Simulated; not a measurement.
SrCo2P2:

```xyz
5
Lattice="-1.8970 1.8970 5.8050 1.8970 -1.8970 5.8050 1.8970 1.8970 -5.8050" Properties=species:S:1:pos:R:3 pbc="T T T"
Sr    0.0000    0.0000    0.0000
Co    1.8970    0.0000    2.9025
Co    0.0000    1.8970    2.9025
P     0.0000    0.0000    7.5175
P     0.0000    0.0000    4.0925
```

```yaml
Program: an electronic-structure code
Task: relaxation of cell and atoms
Functional: PBE
Dispersion: D4
Potentials_or_basis: built-in PAW
Cutoff: "420 eV (not typed: the program's choice for these potentials)"
k_mesh: 10 × 10 × 10
Occupations: fermi-dirac, width 0.05 eV
Spin: collinear spin, ferromagnetic start
Starting_moments: "[0.0, 2.0, 2.0, 0.0, 0.0] μB"
```

At the start: volume 16.71 Å³/atom.

Where does the relaxation end?

It ends after 5 steps and the volume is 16.04 Å³/atom (-4.0 %); space group I4/mmm (No. 139, to 0.05 Å); moment 0.65 μB per cell.

Step by step:
| step | energy change (eV) | largest force (eV/Å) | volume (Å³) |
| --- | --- | --- | --- |
| 1 | 0.0000 | 0.6254 | 83.56 |
| 2 | -0.0542 | 0.4282 | 80.53 |
| 3 | -0.0688 | 0.0691 | 80.19 |
| 4 | -0.0691 | 0.0008 | 80.18 |
| 5 | -0.0681 | 0.0011 | 80.18 |

Final structure:
```xyz
5
Lattice="-1.8707 1.8707 5.7282 1.8707 -1.8707 5.7282 1.8707 1.8707 -5.7282" Properties=species:S:1:pos:R:3 pbc="T T T"
Sr    0.0000    0.0000    0.0000
Co    1.8707    0.0000    2.8641
Co    0.0000    1.8707    2.8641
P     0.0000    0.0000    7.4333
P     0.0000    0.0000    4.0230
```

Caveat: the plane-wave basis is chosen anew once the cell has moved, so the energies of steps on either side of that aren't comparable.

The PBE+D4 cell relaxation behind this (5 atoms in its input) took 30 s of wall time on 2 threads of AMD EPYC 9R45 (Zen 5), with a peak memory of 0.76 GiB. The command was `dft run input.yaml --threads 2 --pin off --max-ram 5632MiB --backend cpu --events-out ev --progress --plain --runs-dir out`. The host was shared with other jobs. The program was a development build.
